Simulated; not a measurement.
Relax this structure to zero stress and force, keeping its symmetry:

```
Cs Cd Cl
1.0
     5.25730    0.00000    0.00000
     0.00000    5.25730    0.00000
     0.00000    0.00000    5.25730
Cs Cd Cl
1 1 3
Direct
  0.00000 0.00000 0.00000
  0.50000 0.50000 0.50000
  0.00000 0.50000 0.50000
  0.50000 0.00000 0.50000
  0.50000 0.50000 0.00000
```

The calculation used DFT r2SCAN, scalar-relativistic, plane waves, PAW.

Settings: cutoff 500 eV, Γ-centred mesh 6×6×6 on the computed 5-atom cell, Gaussian smearing of 0.02 eV; no spin polarisation.

Problem. What does it relax to?

Solution. The volume doesn't move by more than 0.01 Å³/atom to 29.06 Å³/atom, and the energy changes by under 0.1 meV/atom. Final structure:
```cif
data_structure
_symmetry_space_group_name_H-M 'Pm-3m'
_symmetry_Int_Tables_number 221
_cell_length_a 5.2573
_cell_length_b 5.2573
_cell_length_c 5.2573
_cell_angle_alpha 90.000
_cell_angle_beta 90.000
_cell_angle_gamma 90.000
_cell_volume 145.31
loop_
_atom_site_label
_atom_site_type_symbol
_atom_site_symmetry_multiplicity
_atom_site_Wyckoff_symbol
_atom_site_fract_x
_atom_site_fract_y
_atom_site_fract_z
_atom_site_occupancy
Cs1 Cs 1 a 0.00000 0.00000 0.00000 1
Cd1 Cd 1 b 0.50000 0.50000 0.50000 1
Cl1 Cl 3 c 0.00000 0.50000 0.50000 1
```

Symmetry holds off the tilts and polar distortions that many cubic perovskites undergo.

A run of the r2SCAN cell relaxation behind this (5 atoms in its input) took 33 s of wall time on one thread of Arm Neoverse V1, with a peak memory of 0.72 GiB. Command: `dft run input.yaml --threads 1 --pin off --max-ram 2560MiB --backend cpu --events-out ev --progress --plain --runs-dir out`. The host was shared with other jobs. The program was a development build.
